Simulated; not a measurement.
Crystal: EuCo2As2.

```xyz
5
Lattice="-2.0119 2.0119 5.2085 2.0119 -2.0119 5.2085 2.0119 2.0119 -5.2085" Properties=species:S:1:pos:R:3 pbc="T T T"
Eu    0.0000    0.0000    0.0000
As    0.0000    0.0000    6.6661
As    0.0000    0.0000    3.7508
Co    2.0119    0.0000    2.6042
Co    0.0000    2.0119    2.6042
```

The cell is a database's computed one.

```yaml
Program: an electronic-structure code
Task: relaxation of cell and atoms
Functional: PBE
Dispersion: D3(BJ)-ATM
Potentials_or_basis: built-in PAW
Cutoff: "420 eV (not typed: the program's choice for these potentials)"
k_mesh: 9 × 9 × 9
Occupations: fermi-dirac, width 0.05 eV
Spin: collinear spin, ferromagnetic start
Starting_moments: "[7.0, 0.0, 0.0, 2.0, 2.0] μB"
```

At the start: volume 16.87 Å³/atom.

Problem. Where does the relaxation end?

Solution. It ends after 5 steps and the volume is 16.24 Å³/atom (-3.7 %); space group I4/mmm (No. 139, to 0.05 Å); moment 8.25 μB per cell.

The path:
```csv
step,energy change (eV),largest force (eV/Å),volume (Å³)
1,0.0000,0.4226,84.33
2,-0.0477,0.0515,80.47
3,-0.0494,0.0279,81.25
4,-0.0495,0.0073,81.18
5,-0.0480,0.0075,81.18
```

Final structure:
```
Eu As Co
1.0
    -1.99037    1.99037    5.12272
     1.99037   -1.99037    5.12272
     1.99037    1.99037   -5.12272
Eu As Co
1 2 2
Direct
  0.00000 0.00000 0.00000
  0.63421 0.63421 0.00000
  0.36579 0.36579 0.00000
  0.25000 0.75000 0.50000
  0.75000 0.25000 0.50000
```

Caveat: the plane-wave basis is chosen anew once the cell has moved, so the energies of steps on either side of that aren't comparable; without U or exact exchange the f levels are misplaced, which can close gaps and shift moments and volumes; pairwise dispersion overbinds metals, which lowers pressure and volume.

Cost: the run behind this (5 atoms in its input) took 3.4 min on 2 threads of Intel Xeon Platinum 8375C (Ice Lake), with a peak memory of 1 GiB. Command: `dft run input.yaml --threads 2 --pin off --max-ram 5632MiB --backend cpu --events-out ev --progress --plain --runs-dir out`. The host was shared, and the program was a development build.
